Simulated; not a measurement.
Field gradients of RbMgCO3F from run to run

Cell of run 1: a computed structure from the Materials Project (it need not be an observed phase), taken as it stands.

Space group P-62m (No. 189); a = 9.1729, c = 4.0178 Å, γ = 120.00°.

| site | Wyckoff | site symmetry | x | y | z |
| --- | --- | --- | --- | --- | --- |
| Rb | 3f | m2m | 0.0000 | 0.3825 | 0.0000 |
| Mg | 3g | m2m | 0.0000 | 0.7188 | 0.5000 |
| C7 | 2d | -6.. | 0.6667 | 0.3333 | 0.5000 |
| C9 | 1b | -62m | 0.0000 | 0.0000 | 0.5000 |
| O10 | 6k | m.. | 0.7990 | 0.4823 | 0.5000 |
| O16 | 3g | m2m | 0.0000 | 0.1415 | 0.5000 |
| F | 3f | m2m | 0.7211 | 0.0000 | 0.0000 |

One atom of each set is listed.

All runs are DFT with the program (plane waves and PAW, scalar-relativistic unless spin–orbit coupling is named, Γ-centred meshes, Fermi–Dirac smearing where given) in this cell.

Run 1: PBE, atoms as given; 420 eV, 3×3×6 k-points, smearing 0.02 eV.
Run 2: r2SCAN, atoms as given; 500 eV, 3×3×6 k-points, smearing 0.02 eV.
Run 3: LDA, atoms as given; 420 eV, 3×3×6 k-points, smearing 0.02 eV.

```
run  C7 V_zz (η)  C9 V_zz (η)  O10 V_zz (η)  O16 V_zz (η)
  1  2.07 (0.00)  2.25 (0.00)  13.03 (0.84)  11.45 (0.47)
  2  2.58 (0.00)  2.76 (0.00)  13.44 (0.85)  11.94 (0.48)
  3            ?            ?             ?             ?
```

V_zz in 10²¹ V/m²; 4 of the 7 sets of like atoms are followed.

**Question.** Estimate the row of run 3.

**Answer.** C7: 2.07 (0.00); C9: 2.24 (0.00); O10: 12.57 (0.86); O16: 10.97 (0.48). It lies nearest to run 1, from whose tensors on these sites it differs by 0.48 at most (largest principal value of the difference, on O16).

In runs 1, 2, 3 the atoms aren't at the calculated equilibrium (largest force 0.33, 0.75, 0.85 eV/Å). The cell isn't the equilibrium one in run 3 (calculated pressure -8 GPa), and the entry's cell may itself be off.

Run times: 3 timed runs behind this (inputs of 21 atoms) took 44 to 84 s of wall time each, on one thread of Arm Neoverse V2. Launch command: `dft run input.yaml --threads 1 --pin off --max-ram 2560MiB --backend cpu --events-out ev --progress --plain --runs-dir out`. The hosts were shared with other jobs. The program was a development build.
